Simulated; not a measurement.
# CuO (P1): notebook

Aim: see how the results for CuO move with the level of theory and the settings. Levels: PBEsol+U, r2SCAN. Tasks: band structure.

Program: an electronic-structure code. These are calculated values, not measurements. Logs are shortened: lines on timing, memory, paths and dates and some standing lists are left out, and cuts for length are marked.

## 1. The crystal as given

The typed cell holds 8 atoms: a = 2.900 Å, b = 5.129 Å, c = 5.643 Å, α = 93.94°, β = 101.64°, γ = 97.69°.

## 2. Band structure, PBEsol+U

Contents of input.yaml:

```yaml
crystal:
  lattice:
    - [-2.34185, 1.7113, 0.0]
    - [0.85003, 0.0, -5.05787]
    - [-2.34185, -5.1339, 0.0]
  atoms:
    - { symbol: Cu, position: [0.24799691, 0.00060149, 0.24329664] }
    - { symbol: Cu, position: [0.74799691, 0.00060149, 0.74329664] }
    - { symbol: Cu, position: [0.99799691, 0.50060149, 0.49329664] }
    - { symbol: Cu, position: [0.49799691, 0.50060149, 0.99329664] }
    - { symbol: O, position: [0.70719691, 0.75060149, 0.28409664] }
    - { symbol: O, position: [0.20719691, 0.75060149, 0.78409664] }
    - { symbol: O, position: [0.78879691, 0.25060149, 0.20249664] }
    - { symbol: O, position: [0.30482166, 0.24578955, 0.75612355] }
hamiltonian:
  xc: pbesol
  pseudopotentials: { kind: paw }
  hubbard: { sites: [{ species: Cu, l: d, u_eff: 4.5 }] }
kpoints:
  mp_grid: { grid: [9, 5, 5] }
  band_path:
    path:
      - [[0.0, 0.0, -0.5], [0.0, 0.0, 0.0], [0.0, 0.5, 0.0]]
      - [[0.0, 0.5, -0.5], [0.0, 0.0, 0.0], [0.5, -0.5, 0.0]]
      - [[0.5, -0.5, -0.5], [0.0, 0.0, 0.0], [0.5, 0.0, 0.0]]
      - [[0.5, 0.0, -0.5], [0.0, 0.0, 0.0]]
    npoints: 10
scf:
  occupations: { method: fermi_dirac, width: 0.05 }
  n_extra_bands: 20
output:
  forces: true
  stress: true
  eigenvalues: true
  fatbands: true
```

Potentials or basis: built-in PAW.

The run is started by

```bash
$ dft run input.yaml --threads 4 --pin off --max-ram 11264MiB --backend cpu --events-out ev --progress --plain --runs-dir out
```

Standard output:

```text
Warning: RAYON_NUM_THREADS=4 ignored (pool sized by the plan → 4); use --threads N
Cu: projections on atomic orbitals take those of the free atom [Ne] 3s2 3p6 3d10 4s1, of charge +0.00 (hamiltonian.pseudopotentials.projection_atoms); the dataset's partial waves leave at most 2.0e-6 of an orbital's norm unspanned inside its sphere
O: projections on atomic orbitals take those of the free atom [He] 2s2 2p4, of charge +0.00 (hamiltonian.pseudopotentials.projection_atoms); the dataset's partial waves leave at most 1.9e-8 of an orbital's norm unspanned inside its sphere
scf.n_extra_bands = 20 over 50 filled bands (N_el = 100.0): the run solves 70 bands
Engine: dft, aarch64-unknown-linux-gnu
Pseudopotentials: kind: paw
Pseudopotential: Cu, paw, valence charge 19, recommended cutoff 420 eV (normal), Cu.paw
Pseudopotential: O, paw, valence charge 6, recommended cutoff 420 eV (normal), O.paw
Functional definition: PBEsol
  exchange = pbesol_x
  correlation = pbesol_c
Crystal: 8 atoms, lattice volume = 81.080 Å³
Basis set: ecut = 420 eV, 1581 PW (Γ), exchange–correlation on 40×72×80 points (8 copies of the dense FFT grid, shifted against one another)
Bands: 70, of which v1, the nominal top of the filled ones, is band 50 counted from 1 (49 counted from 0)
Symmetry: 1 space group operations
Space group: P1 (ITA 1), of the structure as read, at distance tolerance 4.3e-5 Å
k-points: 113 of 225 (time reversal used)
Non-local potential: Cu, projectors of the file, l = 0: 3, l = 1: 2, l = 2: 3, l = 3: 1
Non-local potential: O, projectors of the file, l = 0: 2, l = 1: 2, l = 2: 1
PAW form: soft (Blöchl's): semilocal exchange-correlation on the pseudo side does not see the compensation charge
PAW frozen core: Cu, regenerated for the run's functional, and the local potential with it (the file was generated under x = pbe(κ = 0.804, μ = 0.2195149727645171), c = pbe(β = 0.06672455060314922))
PAW frozen core: O, regenerated for the run's functional, and the local potential with it (the file was generated under x = pbe(κ = 0.804, μ = 0.2195149727645171), c = pbe(β = 0.06672455060314922))
PAW one-centre angular grid: Cu, 590 points (default); XC on 64 Gauss nodes
PAW one-centre angular grid: O, 110 points (default); XC on 64 Gauss nodes
Initial density: superposition of atomic densities (chi_scale 0.1, normalization cell, long waves of neutral atoms under a Hubbard term (reshape's long-wave potential 0.07 eV rms, cloud 1.98 Å wide))
Initial wavefunctions: pseudopotential atomic-orbital guess
Functional: x = pbesol(κ = 0.804, μ = 0.12345679012345678), c = pbesol(β = 0.046)
SCF iter   1: F=—  HF=-28588.188697 eV  |F-HF|=—  |Δ(HF+E_count)|=         —  Δρ=8.36e-2  dr2=3.78e0  ethr=3.10e-3  ⟨swp⟩=4.7  Hψ=26665  notcnv=0  defer=302
preconditioner: auto → Kerker (q_TF=auto, 2.825 Å⁻¹)  [metal: Δε(μ)=0.001 eV  Ē_g=16.912 eV  σ=0.050 eV  W_gap=0.01  n_scr=34 (ndim 8)  ℏωp=34.0 eV  f_vac=0.000  D(μ)=3.41/eV (n_scr^D=32)]
SCF iter   2: F=—  HF=-28588.330239 eV  |F-HF|=—  |Δ(HF+E_count)|=   1.42e-1  Δρ=6.58e-2  dr2=1.52e0  ethr=3.10e-3  ⟨swp⟩=2.2  Hψ=12411  notcnv=0  defer=1426
SCF iter   3: F=—  HF=-28588.372487 eV  |F-HF|=—  |Δ(HF+E_count)|=   4.22e-2  Δρ=3.41e-2  dr2=5.87e-1  ethr=1.52e-3  ⟨swp⟩=2.0  Hψ=12827  notcnv=0  defer=1426
SCF iter   4: F=—  HF=-28588.663448 eV  |F-HF|=—  |Δ(HF+E_count)|=   2.91e-1  Δρ=4.66e-2  dr2=1.11e0  ethr=5.87e-4  ⟨swp⟩=2.0  Hψ=12973  notcnv=0  defer=1426
SCF iter   5: F=—  HF=-28588.603847 eV  |F-HF|=—  |Δ(HF+E_count)|=   5.96e-2  Δρ=1.82e-2  dr2=1.61e-1  ethr=5.87e-4  ⟨swp⟩=2.0  Hψ=12250  notcnv=0  defer=1423
SCF iter   6: F=—  HF=-28588.584765 eV  |F-HF|=—  |Δ(HF+E_count)|=   1.91e-2  Δρ=1.23e-2  dr2=9.32e-2  ethr=1.61e-4  ⟨swp⟩=2.0  Hψ=9939  notcnv=0  defer=1423
SCF iter   7: F=—  HF=-28588.576719 eV  |F-HF|=—  |Δ(HF+E_count)|=   8.05e-3  Δρ=5.51e-3  dr2=1.65e-2  ethr=9.32e-5  ⟨swp⟩=2.9  Hψ=9876  notcnv=0  defer=1423
SCF iter   8: F=—  HF=-28588.576601 eV  |F-HF|=—  |Δ(HF+E_count)|=   1.18e-4  Δρ=2.17e-3  dr2=2.49e-3  ethr=1.65e-5  ⟨swp⟩=2.4  Hψ=9596  notcnv=0  defer=1423
SCF iter   9: F=—  HF=-28588.576821 eV  |F-HF|=—  |Δ(HF+E_count)|=   2.20e-4  Δρ=1.67e-3  dr2=2.06e-3  ethr=2.49e-6  ⟨swp⟩=2.0  Hψ=9362  notcnv=0  defer=1423
SCF iter  10: F=—  HF=-28588.576739 eV  |F-HF|=—  |Δ(HF+E_count)|=   8.20e-5  Δρ=6.41e-4  dr2=4.78e-4  ethr=2.06e-6  ⟨swp⟩=1.0  Hψ=6788  notcnv=0  defer=1423
SCF iter  11: F=—  HF=-28588.576745 eV  |F-HF|=—  |Δ(HF+E_count)|=   5.42e-6  Δρ=6.42e-4  dr2=4.18e-4  ethr=4.78e-7  ⟨swp⟩=1.0  Hψ=6626  notcnv=0  defer=1423
SCF iter  12: F=—  HF=-28588.576716 eV  |F-HF|=—  |Δ(HF+E_count)|=   2.85e-5  Δρ=3.07e-4  dr2=8.41e-5  ethr=4.18e-7  ⟨swp⟩=2.1  Hψ=8720  notcnv=0  defer=1423
SCF iter  13: F=—  HF=-28588.576700 eV  |F-HF|=—  |Δ(HF+E_count)|=   1.59e-5  Δρ=1.74e-4  dr2=4.34e-5  ethr=8.41e-8  ⟨swp⟩=2.7  Hψ=10124  notcnv=0  defer=1423
SCF iter  14: F=—  HF=-28588.576700 eV  |F-HF|=—  |Δ(HF+E_count)|=   1.29e-7  Δρ=2.16e-4  dr2=2.67e-5  ethr=4.34e-8  ⟨swp⟩=2.5  Hψ=9414  notcnv=0  defer=1423
SCF iter  15: F=—  HF=-28588.576698 eV  |F-HF|=—  |Δ(HF+E_count)|=   1.93e-6  Δρ=1.10e-4  dr2=7.24e-6  ethr=2.67e-8  ⟨swp⟩=1.0  Hψ=6562  notcnv=0  defer=1423
SCF iter  16: F=—  HF=-28588.576698 eV  |F-HF|=—  |Δ(HF+E_count)|=   3.19e-7  Δρ=8.48e-5  dr2=4.55e-6  ethr=7.24e-9  ⟨swp⟩=2.4  Hψ=9581  notcnv=0  defer=1423
SCF iter  17: F=—  HF=-28588.576698 eV  |F-HF|=—  |Δ(HF+E_count)|=   2.51e-7  Δρ=3.42e-5  dr2=8.47e-7  ethr=4.55e-9  ⟨swp⟩=1.0  Hψ=6501  notcnv=0  defer=1423
SCF iter  18: F=—  HF=-28588.576698 eV  |F-HF|=—  |Δ(HF+E_count)|=   9.65e-8  Δρ=4.50e-5  dr2=1.28e-6  ethr=8.47e-10  ⟨swp⟩=1.0  Hψ=6487  notcnv=0  defer=1423
SCF iter  19: F=—  HF=-28588.576698 eV  |F-HF|=—  |Δ(HF+E_count)|=   3.33e-8  Δρ=2.81e-5  dr2=5.38e-7  ethr=8.47e-10  ⟨swp⟩=2.5  Hψ=9533  notcnv=0  defer=1423
SCF iter  20: F=-28588.576698 eV  HF=-28588.576698 eV  |F-HF|=1.54e-9  |Δ(HF+E_count)|=   5.19e-8  Δρ=4.77e-6  dr2=2.19e-8  ethr=1.00e-10  ⟨swp⟩=8.1  Hψ=38587  notcnv=0
SCF 1 converged in 20 iterations: F = -28588.576698 eV  dr2 = 2.19e-8
NSCF: frozen V_eff on 74 k-points
SCF converged after 20 iterations
Free energy (F): -28588.576698 eV
Harris-Foulkes:  -28588.576698 eV  (|F-HF|=1.54e-9)
Internal energy: -28588.544432 eV  (E = F + TS)
E sigma→0 (E₀):  -28588.560565 eV
Entropy (-TS):   -0.032265 eV (-4.033 meV/atom)
Fermi energy:    11.580855 eV
--- Per-component energies (eV) ---
  E_band       = -1773.347699
  E_kinetic    = 1887.609864
  E_local      = -19428.463890  (includes V_loc(G=0)·N_el)
  E_nonlocal   = 1782.480366
  E_hartree    = 8423.751778
  E_xc         = -640.574620
  E_vxc        = -826.484104  (∫ρ·V_xc dr)
  E_hubbard    = 3.675358  (on-site DFT+U / exact-exchange correction)
  E_vhub       = -78.169876  (the Hubbard potential's part of the band-sum identity)
  E_paw        = -7124.290873  (= ΣΔE_a)
  E_vpaw       = -1957.834658  (= ΣTr[D̂ρ^β])
  E_aug_tail   = 0.010821  (compensation charges beyond the density's cutoff)
  E_ewald      = -13493.709196
  E_core_change = 0.965960  (= ΣΔE_core)
  E_smearing   = -0.032265  (= −TS)
  E_closure    = 0.000000  (closes the sum)
  Σ components = -28588.576698   (vs F -28588.576698, Δ=0.00e0)
--- Forces (eV/Å), atoms counted from 1 ---
  atom   1  Cu    -0.00451774     0.06927325    -0.01641368
  atom   2  Cu    -0.16362476    -0.52473559     0.40980184
  atom   3  Cu    -0.43414623    -0.25025680     0.41010874
  atom   4  Cu    -1.11474830    -1.36047037    -1.55810216
  atom   5  O      0.20965772     0.36131494    -0.17260544
  atom   6  O      0.13350898     0.42508575     0.18961733
  atom   7  O     -0.27870418    -0.57217393     0.01761362
  atom   8  O      1.65257023     1.85196677     0.71998063
  max |Σ_I F_I| component: 4.28e-6 eV/Å
--- Stress (GPa, compression-positive) ---
        1.581667       1.234662       2.070914
        1.234662       3.397880       2.511658
        2.070915       2.511658       2.913862
  P = ⅓ Tr σ = 2.6311 GPa (26.311 kbar)
--- Band table (eV; the first three rows and the last of 113) ---
  k-point 0: bands = ["-100.0413", "-99.7755", "-99.7186", "-99.3623", "-57.8308", "-57.6698", "-57.4739", "-57.4489", "-57.4009", "-57.3833", "-57.2371", "-57.0456", "-57.0255", "-56.9935", "-56.9724", "-56.7160", "-8.1160", "-7.2923", "-6.6830", "-6.4707", "3.1878", "4.2100", "4.4610", "5.4727", "5.6714", "6.0064", "6.1202", "6.4322", "6.8756", "7.0310", "7.2535", "7.4291", "7.5548", "7.7187", "7.8507", "7.8689", "7.9331", "8.0591", "8.1642", "8.2281", "8.5586", "8.8139", "8.8452", "9.0326", "9.1539", "9.3292", "9.5514", "9.7590", "11.7257", "11.8626", "11.9705", "12.6036", "13.5317", "16.5142", "17.6660", "18.2544", "19.2034", "20.1543", "23.1773", "23.2860", "24.8011", "25.7140", "27.0198", "27.7510", "28.1762", "28.5632", "28.6698", "29.0227", "30.1137", "30.7815"]
  k-point 1: bands = ["-100.0411", "-99.7753", "-99.7184", "-99.3622", "-57.8308", "-57.6698", "-57.4739", "-57.4490", "-57.4009", "-57.3833", "-57.2371", "-57.0457", "-57.0252", "-56.9939", "-56.9724", "-56.7160", "-8.0554", "-7.3685", "-6.6698", "-6.4864", "3.2919", "4.2188", "4.5734", "5.4864", "5.6774", "5.9775", "6.1167", "6.4724", "6.7667", "7.0687", "7.2103", "7.3683", "7.5407", "7.6748", "7.7423", "7.8705", "7.9248", "8.0109", "8.1501", "8.2318", "8.5501", "8.7548", "8.9150", "9.0200", "9.1910", "9.2549", "9.5899", "9.7216", "11.6205", "11.7987", "12.0328", "12.5198", "13.9453", "16.7230", "17.4157", "18.4304", "19.7965", "20.0624", "22.1447", "24.0381", "24.6135", "25.2644", "26.9485", "27.4661", "27.9636", "28.6053", "28.9691", "29.3237", "29.8336", "30.5426"]
  k-point 2: bands = ["-100.0409", "-99.7751", "-99.7182", "-99.3620", "-57.8308", "-57.6698", "-57.4739", "-57.4490", "-57.4009", "-57.3834", "-57.2371", "-57.0457", "-57.0247", "-56.9945", "-56.9725", "-56.7160", "-7.9133", "-7.5341", "-6.6437", "-6.5178", "3.5477", "4.0093", "5.0645", "5.5269", "5.7010", "5.9170", "6.0957", "6.1962", "6.5669", "7.1816", "7.2101", "7.2943", "7.5156", "7.6013", "7.7431", "7.8441", "7.8724", "7.9587", "8.0816", "8.2391", "8.5130", "8.6648", "8.8122", "9.1395", "9.2561", "9.3099", "9.5631", "9.6783", "11.4436", "11.6918", "12.1297", "12.3957", "14.8877", "16.0908", "17.8613", "19.2794", "19.3960", "20.9235", "21.2557", "22.9661", "24.7426", "25.9856", "26.1073", "27.2633", "27.7949", "28.4124", "28.9580", "29.2510", "30.2165", "30.6512"]
  k-point 112: bands = ["-100.0405", "-99.7744", "-99.7176", "-99.3614", "-57.8300", "-57.6710", "-57.4867", "-57.4487", "-57.4147", "-57.3817", "-57.2463", "-57.0449", "-57.0240", "-56.9932", "-56.9734", "-56.7257", "-7.3031", "-6.7845", "-6.5737", "-6.4890", "4.2301", "4.4506", "4.7332", "5.0326", "5.3802", "5.5108", "5.7384", "6.0956", "6.2449", "6.5487", "6.7968", "7.1537", "7.5213", "7.7115", "7.8827", "7.9269", "7.9682", "8.0349", "8.1429", "8.3436", "8.4363", "8.5990", "8.7220", "8.9528", "9.1843", "9.4320", "9.6564", "9.8174", "10.3617", "11.2706", "12.0830", "12.4515", "16.2800", "16.9858", "18.2328", "18.6769", "19.5948", "20.4256", "21.4098", "22.5079", "22.9176", "23.5786", "24.9983", "25.9489", "26.1516", "26.9300", "27.7128", "28.8530", "29.7432", "30.2383"]
Occupation matrices written to <dir>
```

Wall time 56 s (4 threads of Arm Neoverse V1, shared host); peak memory 0.89 GiB.

What came out:

```yaml
Free_energy: -28588.5767 eV
Pressure: 2.6 GPa
Largest_force: 2.584 eV/Å
Band_gap_on_the_k_mesh: none (metal or under the smearing width)
```

Forces on the atoms (eV/Å):
```
Cu  -0.005  0.069 -0.016
Cu  -0.164 -0.525  0.410
Cu  -0.434 -0.250  0.410
Cu  -1.115 -1.360 -1.558
O    0.210  0.361 -0.173
O    0.134  0.425  0.190
O   -0.279 -0.572  0.018
O    1.653  1.852  0.720
```

Stress tensor (GPa, compression positive):
```
1.58 1.23 2.07
1.23 3.40 2.51
2.07 2.51 2.91
```

Levels at the corners of the path, in eV from the Fermi level:
| point | band 46 | band 47 | band 48 | band 49 | band 50 | band 51 | band 52 | band 53 |
| --- | --- | --- | --- | --- | --- | --- | --- | --- |
| X | -2.16 | -2.11 | -1.89 | -0.17 | 0.09 | 0.57 | 0.79 | 3.67 |
| Γ | -2.25 | -2.03 | -1.82 | 0.14 | 0.28 | 0.39 | 1.02 | 1.95 |
| Y | -2.35 | -1.84 | -1.74 | -0.21 | 0.28 | 0.37 | 0.81 | 3.99 |
| L | -2.02 | -1.95 | -1.83 | -1.07 | -0.89 | 0.50 | 0.63 | 4.79 |
| Γ | -2.25 | -2.03 | -1.82 | 0.14 | 0.28 | 0.39 | 1.02 | 1.95 |
| Z | -2.36 | -2.15 | -1.90 | -0.58 | -0.32 | -0.15 | 0.08 | 5.34 |
| N | -2.36 | -1.93 | -1.76 | -0.50 | -0.42 | -0.13 | 0.71 | 5.07 |
| Γ | -2.25 | -2.03 | -1.82 | 0.14 | 0.28 | 0.39 | 1.02 | 1.95 |
| M | -2.51 | -1.77 | -1.59 | -1.06 | -0.92 | 0.60 | 1.04 | 5.13 |
| R | -2.03 | -1.98 | -1.71 | -1.03 | -0.02 | 0.41 | 1.24 | 3.56 |
| Γ | -2.25 | -2.03 | -1.82 | 0.14 | 0.28 | 0.39 | 1.02 | 1.95 |

Eigenvalues of the final occupation matrices:
```tsv
site	spin	trace	eigenvalues
site 1	1	4.75	0.79 0.97 0.99 1.00 1.00
site 2	1	4.74	0.78 0.97 0.99 1.00 1.00
site 3	1	4.78	0.82 0.98 0.99 1.00 1.00
site 4	1	4.72	0.77 0.98 0.99 0.99 1.00
```

Caveat: the pressure holds a Pulay correction of +0.8 GPa for the finite cutoff; the run has no spin polarisation; U without spin polarisation on a metal has little footing; the PAW data sets come from PBE, with cores solved anew for the run's functional, which leaves a small shift of forces and pressure; forces of over 1 eV/Å show positions far from the minimum, so gaps and moduli don't describe the material at rest.

## 3. Band structure, r2SCAN

Changes to input.yaml since step 2:

```diff
@@ -15,5 +15,4 @@
 hamiltonian:
-  xc: pbesol
+  xc: r2scan
   pseudopotentials: { kind: paw }
-  hubbard: { sites: [{ species: Cu, l: d, u_eff: 4.5 }] }
 kpoints:
@@ -34,2 +33,6 @@
   eigenvalues: true
-  fatbands: true
+  fatbands: false
+  write_density: true
+  write_potential: true
+  elf: true
+  volumetric_format: npy
```

Potentials or basis: built-in PAW.

The run is started by

```bash
$ dft run input.yaml --threads 4 --pin off --max-ram 11264MiB --backend cpu --events-out ev --progress --plain --runs-dir out
```

Wall time 91 s (4 threads of Arm Neoverse V1, shared host); peak memory 1 GiB.

Results (log left out):

| Quantity | Value |
| --- | --- |
| Free energy | -28794.0459 eV |
| Pressure | 1.9 GPa |
| Largest force | 2.584 eV/Å |
| Band gap on the k mesh | none (metal or under the smearing width) |

Forces in eV/Å, atoms in the order of the input:
```
Cu  -0.018  0.089 -0.024
Cu  -0.206 -0.552  0.364
Cu  -0.349 -0.203  0.349
Cu  -1.048 -1.311 -1.463
O    0.166  0.360 -0.175
O    0.161  0.490  0.259
O   -0.394 -0.704  0.005
O    1.689  1.831  0.685
```

Stress tensor (GPa, compression positive):
```
0.41 1.35 2.08
1.35 3.02 2.26
2.08 2.26 2.34
```

Levels at the corners of the path, in eV from the Fermi level:
```
point  band 47  band 48  band 49  band 50  band 51  band 52
    X    -1.82    -1.74    -0.17     0.05     0.53     0.75
    Γ    -1.67    -1.60     0.08     0.22     0.33     0.99
    Y    -1.70    -1.60    -0.15     0.22     0.31     0.78
    L    -1.71    -1.60    -0.91    -0.78     0.46     0.59
    Γ    -1.67    -1.60     0.08     0.22     0.33     0.99
    Z    -1.75    -1.46    -0.48    -0.26    -0.11     0.11
    N    -1.53    -1.44    -0.44    -0.36    -0.08     0.67
    Γ    -1.67    -1.60     0.08     0.22     0.33     0.99
    M    -1.48    -1.26    -0.99    -0.80     0.55     0.98
    R    -1.58    -1.37    -0.84    -0.08     0.36     1.19
    Γ    -1.67    -1.60     0.08     0.22     0.33     0.99
```

Caveat: the run has no spin polarisation; semilocal functionals often make such compounds metallic where correlation or magnetic order opens a gap, which also shifts bond lengths; the PAW data sets come from PBE, with cores solved anew for the run's functional, which leaves a small shift of forces and pressure; forces of over 1 eV/Å show positions far from the minimum, so gaps and moduli don't describe the material at rest.
